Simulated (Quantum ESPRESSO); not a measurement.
NbRu under changes of volume

One of the cells (15.210 Å³/atom); the others are scaled copies at fixed shape and fractional positions:

```xyz
2
Lattice="3.0000 0.0000 0.0000 0.0000 3.0000 0.0000 0.0000 0.0000 3.3800" Properties=species:S:1:pos:R:3 pbc="T T T"
Ru    1.5000    1.5000    1.6900
Nb    0.0000    0.0000    0.0000
```

| Item | Value |
| --- | --- |
| Program | Quantum ESPRESSO 7.5 |
| Functional | r2SCAN |
| Potentials or basis | SG15 PBE 1.2 |
| Cutoff | 952 eV |
| Density cutoff | 3810 eV |
| k mesh | 6 × 6 × 5 |
| Occupations | fermi-dirac, width 0.05 eV |
| Spin | no spin polarisation |

```csv
volume (Å³/atom),energy over the lowest point (meV/atom),pressure (GPa)
14.297,?,?
14.602,72.14,21.4
14.906,37.29,14.8
15.210,14.42,8.9
15.514,2.33,3.5
15.818,0.00,-1.4
16.123,6.39,-5.8
```

Q: What does the run at 14.297 Å³/atom give?

A: Energy over the lowest point 120.23 meV/atom; pressure 28.8 GPa.

Worked out: A Birch-Murnaghan fit of order 3 (a polynomial in V^(-2/3)) to the other rows has its minimum at 15.74 Å³/atom with B0 = V·E''(V) = 245 GPa and B' = 4.4 at fixed shape and positions, which overstates the stiffness. It gives 120.53 meV/atom at 14.297 Å³/atom, against the run's 120.23, and -dE/dV = 29.2 GPa, against 28.8.

Energies are extrapolated to zero smearing.

Caveats: all runs use coarse meshes; the potentials were made for another functional, which shifts forces and pressure.

Run times: 7 timed runs behind this (r2SCAN single point; inputs of 2 atoms) took 1.9 to 2.2 min of wall time each (median 2.1 min), on 2 MPI ranks of Arm Neoverse N1. Launch command: `OMP_NUM_THREADS=1 mpirun -n 2 pw.x -nk 2 -in pw.in > pw.out`. The hosts were shared with other jobs.
